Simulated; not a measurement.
**Ti2O: a faulty run and its cure**

Someone meant to compute Ti2O with PBE, plane waves and PAW and wrote this input. Its settings were carried over from an input for a code that works in rydberg.

```yaml
crystal:
  lattice:
    - [2.9193980238, 0.0, 0.0]
    - [-1.4596990119, 2.5282728524, 0.0]
    - [0.0, 0.0, 4.713]
  atoms:
    - { symbol: Ti, position: [0.6666666667, 0.3333333333, 0.27874] }
    - { symbol: Ti, position: [0.3333333333, 0.6666666667, 0.72126] }
    - { symbol: O, position: [0.0, 0.0, 0.0] }
basis:
  ecutwfc: 60
kpoints:
  mp_grid: { grid: [18, 18, 10] }
hamiltonian:
  xc: pbe
scf:
  occupations: { method: gaussian, width: 0.1 }
  max_iter: 61
output:
  forces: true
  stress: true
  eigenvalues: true
```

Command:

```bash
dft run input.yaml --threads 1 --pin off --max-ram 2560MiB --backend cpu --events-out ev --progress --plain --runs-dir out
```

From the log (HF is the Harris–Foulkes energy, dr2 the density residual in eV):

```text
Pseudopotential: Ti, paw, valence charge 12, recommended cutoff 420 eV (normal)
Pseudopotential: O, paw, valence charge 6, recommended cutoff 420 eV (normal)
Crystal: 3 atoms, lattice volume = 34.787 Å³
Basis set: ecut = 60 eV, 35 PW (Γ), exchange–correlation on 16×16×24 points (8 copies of the dense FFT grid, shifted against one another)
Bands: 19, of which v1, the nominal top of the filled ones, is band 15 counted from 1 (14 counted from 0)
Symmetry: 12 space group operations
Space group: P-3m1 (ITA 164), of the structure as read, at distance tolerance 3.3e-5 Å
k-points: 330 of 3240
Initial density: superposition of atomic densities, corrected by the library's trained network
SCF iter   1: HF=-5235.791557 eV  Δρ=1.01e0  dr2=2.63e2
SCF iter   2: HF=-5118.683691 eV  Δρ=6.60e-1  dr2=1.18e2
SCF iter   3: HF=-5023.693793 eV  Δρ=4.96e-2  dr2=1.99e0
SCF iter   4: HF=-5025.040079 eV  Δρ=6.36e-2  dr2=6.49e0  recentre
   ...
SCF iter   9: HF=-5023.422116 eV  Δρ=7.57e-5  dr2=3.28e-6
SCF iter  10: HF=-5023.422115 eV  Δρ=3.39e-5  dr2=7.92e-7
SCF iter  11: F=-5023.422115 eV  HF=-5023.422115 eV  Δρ=7.65e-6  dr2=4.09e-8
SCF 1 converged in 11 iterations: F = -5023.422115 eV  dr2 = 4.09e-8
SCF converged after 11 iterations
Free energy (F): -5023.422115 eV
E sigma→0 (E₀):  -5023.419561 eV
Entropy (-TS):   -0.005108 eV (-1.703 meV/atom)
Fermi energy:    26.158508 eV
--- Forces (eV/Å), atoms counted from 1 ---
  atom   1  Ti    -0.00000000     0.00000000    -1.06316261
  atom   2  Ti     0.00000000     0.00000000     1.06316261
  atom   3  O      0.00000000    -0.00000000     0.00000000
--- Stress (GPa, compression-positive) ---
    -2383.179927       0.000000      -0.000000
        0.000000   -2383.179927       0.000000
       -0.000000       0.000000   -2386.163016
  P = ⅓ Tr σ = -2384.1743 GPa (-23841.743 kbar)
```

Question: The run converged, but its numbers aren't those of the intended crystal and state. Why?

Answer: The fault is a cutoff meant in rydberg typed as eV. A bare number is read in eV; 1 Ry is 13.606 eV. The cure is a cutoff in eV, here the recommended one.

Fix (which also takes the iteration limit of the reference run):

```diff
 basis:
-  ecutwfc: 60
+  ecutwfc: 420
 scf:
-  max_iter: 61
```

The mended run converges, with a pressure of 11.89 GPa, a largest force of 1.108 eV/Å, no gap. The faulty run's energy lay 182 eV per atom higher.

The mended run took 20 s on 1 thread of Intel(R) Xeon(R) Processor @ 2.70GHz, on a shared host, peak memory 0.47 GiB.